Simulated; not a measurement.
# Fe2O3 (Hematite) (R-3c): single point with PBE

Aim: the single point of Fe2O3 (Hematite) with PBE.

Everything below comes from runs of the program. Logs are shortened: lines on timing, memory, paths and dates and some standing lists are left out, and cuts for length are marked.

### Step 1. Starting point

The structure is trigonal, space group R-3c (No. 167). The conventional cell has a = 5.038 Å, b = 5.038 Å, c = 13.772 Å, α = 90.00°, β = 90.00°, γ = 120.00°. Fe (site symmetry 3) has 6 O at 1.95 to 2.12 Å as nearest neighbours. Around O (site symmetry 2) lie 4 Fe at 1.95 to 2.12 Å.

### Step 2. Single point, PBE, collinear spin, ferromagnetic start

File input.yaml:

```yaml
crystal:
  lattice:
    - [2.519, 1.4543453281, 4.5906666667]
    - [-2.519, 1.4543453281, 4.5906666667]
    - [0.0, -2.9086906562, 4.5906666667]
  atoms:
    - { symbol: Fe, position: [0.3553, 0.3553, 0.3553], spin: 3.0 }
    - { symbol: Fe, position: [0.1447, 0.1447, 0.1447], spin: 3.0 }
    - { symbol: Fe, position: [0.6447, 0.6447, 0.6447], spin: 3.0 }
    - { symbol: Fe, position: [0.8553, 0.8553, 0.8553], spin: 3.0 }
    - { symbol: O, position: [0.5559, 0.25, 0.9441] }
    - { symbol: O, position: [0.25, 0.9441, 0.5559] }
    - { symbol: O, position: [0.9441, 0.5559, 0.25] }
    - { symbol: O, position: [0.4441, 0.75, 0.0559] }
    - { symbol: O, position: [0.75, 0.0559, 0.4441] }
    - { symbol: O, position: [0.0559, 0.4441, 0.75] }
hamiltonian:
  xc: pbe
  pseudopotentials: { kind: paw }
magnetization:
  spin_polarized: true
kpoints:
  mp_grid: { grid: [7, 7, 7] }
scf:
  occupations: { method: fermi_dirac, width: 0.05 }
basis:
  ecutwfc: "600 eV"
output:
  forces: true
  stress: true
  eigenvalues: true
```

Potentials or basis: built-in PAW.

Run with:

```
> dft run input.yaml --threads 2 --pin off --max-ram 5120MiB --backend cpu --events-out ev --progress --plain --runs-dir out
```

What it wrote:

```text
Warning: RAYON_NUM_THREADS=2 ignored (pool sized by the plan → 2); use --threads N
Engine: dft, aarch64-unknown-linux-gnu
Pseudopotentials: kind: paw
Pseudopotential: Fe, paw, valence charge 16, recommended cutoff 420 eV (normal), Fe.paw
Pseudopotential: O, paw, valence charge 6, recommended cutoff 420 eV (normal), O.paw
Functional definition: PBE
  parameter kappa = 0.804
  parameter beta = 0.06672455060314922
  exchange = pbe_x(kappa = kappa, mu = beta*pi^2/3)
  correlation = pbe_c(beta = beta)
Crystal: 10 atoms, lattice volume = 100.907 Å³
Basis set: ecut = 600 eV, 3331 PW (Γ), exchange–correlation on 90×90×90 points (8 copies of the dense FFT grid, shifted against one another)
Bands: 68, of which v1, the nominal top of the filled ones, is band 50 counted from 1 (49 counted from 0)
Symmetry: 12 space group operations
Space group: R-3c (ITA 167), of the structure as read, at distance tolerance 4.7e-5 Å
Magnetic group: BNS 167.103 (UNI 1333), of the structure as read, at distance tolerance 4.7e-5 Å
k-points: 44 of 343
Non-local potential: Fe, projectors of the file, l = 0: 3, l = 1: 2, l = 2: 3, l = 3: 1
Non-local potential: O, projectors of the file, l = 0: 2, l = 1: 2, l = 2: 1
PAW form: soft (Blöchl's): semilocal exchange-correlation on the pseudo side does not see the compensation charge
PAW one-centre angular grid: Fe, 590 points (default); XC on 64 Gauss nodes
PAW one-centre angular grid: O, 110 points (default); XC on 64 Gauss nodes
Initial density: superposition of atomic densities (chi_scale 0.1, normalization cell, long waves kept (reshape's long-wave potential 0.00 eV rms))
Starting moments: Σ|m| = 12 μB on 4 of 10 sites
Initial wavefunctions: pseudopotential atomic-orbital guess
Functional: x = pbe(κ = 0.804, μ = 0.2195149727645171), c = pbe(β = 0.06672455060314922)
SCF iter   1: F=—  HF=-21321.346653 eV  |F-HF|=—  |Δ(HF+E_count)|=         —  Δρ=6.94e-2 (↑6.94e-2 ↓6.85e-2)  dr2=1.52e1  dr2_m=1.68e-1  M=10.816 μB ∫|m|=10.883 μB  β_m=0.30  ethr=3.10e-3  ⟨swp⟩=5.5  Hψ=19605  notcnv=0  defer=5
Mixer restart at iter 1: flushing history
preconditioner: auto → Kerker (q_TF=auto, 2.724 Å⁻¹)  [metal: Δε(μ)=0.004 eV  Ē_g=11.044 eV  σ=0.050 eV  W_gap=0.02  n_scr=32 (ndim 8)  ℏωp=30.5 eV  f_vac=0.000  D(μ)=16.11/eV (n_scr^D=276)]
spin=Collinear: Kerker preconditioning applied to the charge; magnetization (m = ρ↑ − ρ↓) channel mixes plain (no charge-response kernel on spin).
[... 20 lines left out ...]
preconditioner: auto → Kerker (q_TF=auto, 2.724 Å⁻¹)  [metal: Δε(μ)=0.003 eV  Ē_g=11.484 eV  σ=0.050 eV  W_gap=0.01  n_scr=32 (ndim 8)  ℏωp=30.5 eV  f_vac=0.029  D(μ)=12.37/eV (n_scr^D=174)]
spin=Collinear: Kerker preconditioning applied to the charge; magnetization (m = ρ↑ − ρ↓) channel mixes plain (no charge-response kernel on spin).
SCF iter   2: F=—  HF=-21322.625275 eV  |F-HF|=—  |Δ(HF+E_count)|=   6.82e-3  Δρ=3.52e-2 (↑2.63e-2 ↓3.52e-2)  dr2=3.15e0  dr2_m=3.07e-2  M=4.337 μB ∫|m|=4.446 μB  ethr=1.00e-6  ⟨swp⟩=1.1  Hψ=31160  notcnv=0
SCF iter   3: F=—  HF=-21322.147936 eV  |F-HF|=—  |Δ(HF+E_count)|=   4.77e-1  Δρ=6.83e-3 (↑6.83e-3 ↓3.61e-3)  dr2=5.91e-2  dr2_m=6.71e-3  M=4.535 μB ∫|m|=4.665 μB  ethr=4.47e-6  ⟨swp⟩=1.0  Hψ=21342  notcnv=0
SCF iter   4: F=—  HF=-21322.632076 eV  |F-HF|=—  |Δ(HF+E_count)|=   4.84e-1  Δρ=1.06e-3 (↑1.05e-3 ↓1.06e-3)  dr2=7.79e-4  dr2_m=8.07e-4  M=14.018 μB ∫|m|=14.030 μB  ethr=5.37e-6  ⟨swp⟩=1.0  Hψ=17799  notcnv=0
SCF iter   5: F=—  HF=-21322.632080 eV  |F-HF|=—  |Δ(HF+E_count)|=   3.66e-6  Δρ=3.10e-4 (↑2.23e-4 ↓3.10e-4)  dr2=5.93e-5  dr2_m=5.45e-5  M=14.075 μB ∫|m|=14.087 μB  ethr=1.00e-6  ⟨swp⟩=1.0  Hψ=13350  notcnv=0
an SCF towards the filling of the open d shells in which the orbitals that avoid the neighbouring atoms hold both spins ahead of the others, with the run's symmetry operations kept, reached no lower state that the run goes on to. This is no proof of a minimum
WARN: an SCF from antiferromagnetic starting moments (-3.18, 3.18, -3.18, 3.18, 0.00, 0.00, 0.00, 0.00, 0.00, 0.00 Bohr magnetons, atom by atom) was not made, by what the run has read of turns of its moments that order reads lower: the deck asks for what bars it, or types moments that do (magnetization.spin_polarized, in the input reference, names some of the keys), or the run goes by scf.lower_state_search: light, the default, which as a rule tries one only behind a close that has lost an order of both signs, or on which an open d or half-filled 4f shell of a PAW file has lost a moment that was set nearer to Hund's than to what is left; or, under a Hubbard U, one that names an f shell that the input leaves bare beside given moments, or a larger moment for a shell of low spin that is given one. standard, with a start from the atoms, tries one behind each close (in a relaxation, ahead of its steps or at their end). To set out from that order, type those moments (crystal.atoms[].spin; where shells were raised to Hund's moment, beside crystal.symmetry.detect: false) under scf.lower_state_search: light. The bands of the close that named these starting moments, or of the one ahead of a search that led to it (under cold or Methfessel-Paxton smearing those of the Gaussian ahead of it) read a cost of -1842.75 meV for the turn to them, carried on from a small turn (-1842.75 by the pairs of d shells alone)
SCF converged after 13 iterations
Magnetization: 14.1004 μB (57.0502 up, 42.9498 down)
Absolute magnetization: 14.1117 μB (∫|ρ↑−ρ↓|, with the PAW one-centre terms)
Spin contamination: 0.1549 ħ² per cell (⟨S²⟩ above its minimum at these occupations)
Per-site moments (μB) at R_I (Å): [(2.9335289987184865, 0.802588261669246), (2.933528998718485, 0.8025882616692461), (2.9335289987184847, 0.8025882616692464), (2.9335289987184856, 0.8025882616692465), (0.16678557769185207, 0.8025882616692465), (0.16678557769185268, 0.8025882616692464), (0.16678557769185276, 0.8025882616692465), (0.16678557769185218, 0.8025882616692461), (0.16678557769185262, 0.8025882616692461), (0.1667855776918522, 0.802588261669246)]
Free energy (F): -21322.632091 eV
Harris-Foulkes:  -21322.632091 eV  (|F-HF|=7.33e-9)
Internal energy: -21322.530982 eV  (E = F + TS)
E sigma→0 (E₀):  -21322.581537 eV
Entropy (-TS):   -0.101109 eV (-10.111 meV/atom)
Fermi energy:    11.535118 eV
--- Per-component energies (eV) ---
  E_band       = -1296.435275
  E_kinetic    = 2400.755530
  E_local      = -12149.709270  (includes V_loc(G=0)·N_el)
  E_nonlocal   = 1189.404134
  E_hartree    = 4911.570858
  E_xc         = -899.985156
  E_vxc        = -1153.181078  (∫ρ·V_xc dr)
  E_paw        = -6414.322799  (= ΣΔE_a)
  E_vpaw       = -1406.856755  (= ΣTr[D̂ρ^β])
  E_aug_tail   = 0.003360  (compensation charges beyond the density's cutoff)
  E_ewald      = -10360.247639
  E_smearing   = -0.101109  (= −TS)
  E_closure    = -0.000000  (closes the sum)
  Σ components = -21322.632091   (vs F -21322.632091, Δ=0.00e0)
--- Forces (eV/Å), atoms counted from 1 ---
  atom   1  Fe    -0.00000000    -0.00000000    -0.87450123
  atom   2  Fe    -0.00000000     0.00000000     0.87450123
  atom   3  Fe     0.00000000     0.00000000     0.87450123
  atom   4  Fe     0.00000000    -0.00000000    -0.87450123
  atom   5  O      0.06137263     0.10630051    -0.00000000
  atom   6  O      0.06137263    -0.10630051     0.00000000
  atom   7  O     -0.12274525    -0.00000000     0.00000000
  atom   8  O     -0.06137263    -0.10630051     0.00000000
  atom   9  O     -0.06137263     0.10630051    -0.00000000
  atom  10  O      0.12274525    -0.00000000     0.00000000
  max |Σ_I F_I| component: 3.38e-16 eV/Å
--- Stress (GPa, compression-positive) ---
       -3.898831      -0.000000       0.000000
       -0.000000      -3.898831      -0.000000
        0.000000       0.000000      -4.237074
  P = ⅓ Tr σ = -4.0116 GPa (-40.116 kbar)
--- Band table (eV; the first three rows and the last of 88) ---
  k-point 0 ↑: bands = ["-78.4606", "-78.4579", "-78.4564", "-78.4542", "-44.5162", "-44.5092", "-44.4859", "-44.4853", "-44.4688", "-44.4688", "-44.4665", "-44.4665", "-44.4454", "-44.4454", "-44.4406", "-44.4406", "-8.6238", "-7.1091", "-7.0268", "-7.0268", "-7.0020", "-7.0020", "3.7724", "4.7428", "4.7428", "4.7804", "4.7804", "4.8392", "5.5353", "5.5353", "5.6820", "5.8335", "5.8335", "6.7085", "6.9994", "6.9994", "7.2670", "7.6750", "7.8415", "7.8415", "8.1873", "8.1873", "8.3898", "8.4922", "8.4922", "8.5506", "8.5879", "8.5879", "9.2693", "9.8596", "9.8596", "10.0835", "10.4161", "10.4161", "10.8311", "10.8311", "11.7164", "11.7164", "12.2690", "12.2690", "15.2789", "19.2694", "21.3839", "21.9019", "22.5718", "22.6174", "22.6174", "23.1457"]
  k-point 1 ↑: bands = ["-78.4604", "-78.4578", "-78.4566", "-78.4544", "-44.5158", "-44.5094", "-44.4861", "-44.4857", "-44.4688", "-44.4685", "-44.4667", "-44.4654", "-44.4450", "-44.4448", "-44.4426", "-44.4405", "-8.5474", "-7.1508", "-7.0557", "-7.0437", "-7.0178", "-6.9988", "3.8423", "4.6058", "4.6760", "4.8103", "4.8133", "4.8673", "5.5325", "5.5732", "5.6768", "5.7852", "5.9399", "6.6533", "6.8530", "7.1284", "7.3944", "7.6822", "7.7652", "7.9472", "8.1479", "8.2419", "8.3262", "8.4445", "8.5240", "8.5489", "8.6197", "8.7645", "9.2273", "9.7388", "9.7567", "9.9709", "10.4118", "10.4773", "10.8782", "10.9527", "11.6821", "11.7052", "12.1254", "12.1587", "15.6811", "19.5914", "21.0844", "21.3835", "21.8916", "22.1071", "22.9610", "23.0383"]
  k-point 2 ↑: bands = ["-78.4598", "-78.4577", "-78.4568", "-78.4550", "-44.5147", "-44.5100", "-44.4867", "-44.4867", "-44.4690", "-44.4688", "-44.4661", "-44.4614", "-44.4474", "-44.4449", "-44.4432", "-44.4405", "-8.3315", "-7.3488", "-7.0715", "-7.0706", "-7.0418", "-7.0042", "3.9747", "4.5028", "4.5748", "4.7896", "4.8685", "4.9566", "5.4750", "5.5997", "5.6092", "5.9262", "6.1546", "6.4117", "6.7844", "7.0838", "7.5055", "7.6133", "7.7574", "7.8085", "8.1433", "8.1581", "8.4696", "8.5585", "8.6375", "8.6939", "8.8290", "8.9972", "9.1188", "9.4227", "9.5304", "9.7913", "10.5527", "10.5963", "10.9983", "11.1807", "11.5798", "11.6046", "11.8185", "11.8874", "16.6698", "20.1647", "20.4740", "20.6461", "21.0424", "21.8979", "22.9743", "23.2671"]
  k-point 43 ↓: bands = ["-74.7415", "-74.7413", "-74.7370", "-74.7369", "-40.8832", "-40.8816", "-40.8768", "-40.8753", "-40.8518", "-40.8503", "-40.8481", "-40.8459", "-40.8125", "-40.8117", "-40.7866", "-40.7863", "-7.6251", "-7.5218", "-6.7715", "-6.7277", "-6.6733", "-6.6440", "5.2128", "5.2963", "5.5774", "5.6786", "6.0466", "6.1164", "6.1571", "6.3255", "6.5964", "6.6753", "6.8337", "6.8871", "7.9585", "8.0580", "8.2636", "8.3853", "8.5462", "8.7165", "11.4620", "11.4649", "11.5275", "11.5535", "11.7362", "11.8335", "11.8758", "11.9424", "11.9952", "12.0645", "12.2621", "12.3253", "13.1249", "13.2074", "13.3759", "13.4909", "13.7698", "13.9271", "14.1477", "14.2062", "18.5488", "18.8333", "22.1047", "22.3439", "22.7335", "23.1509", "23.3828", "23.9078"]
```

Run time: 3.4 min. Hardware: 2 threads of Arm Neoverse V2, shared host; peak memory 2.5 GiB.

Results:

```
Free energy            : -21322.6321 eV
Pressure               : -4.0 GPa
Largest force          : 0.875 eV/Å
Band gap on the k mesh : none (metal or under the smearing width)
Net moment             : 14.10 μB per cell
Absolute moment        : 14.11 μB per cell
Site moments           : Fe +2.93; O +0.17 μB
```

Forces on the atoms (eV/Å):
```
Fe   0.000  0.000 -0.875
Fe   0.000  0.000  0.875
Fe   0.000  0.000  0.875
Fe   0.000  0.000 -0.875
O    0.061  0.106  0.000
O    0.061 -0.106  0.000
O   -0.123  0.000  0.000
O   -0.061 -0.106  0.000
O   -0.061  0.106  0.000
O    0.123  0.000  0.000
```

Caveat: the magnetic or orbital state may not be the lowest; semilocal functionals often make such compounds metallic where correlation or magnetic order opens a gap, which also shifts bond lengths; only a ferromagnetic start was run, and an antiferromagnetic order may lie lower in energy. With open d or f shells a metallic result of PBE can be an artefact of self-interaction; +U or a hybrid may open a gap.
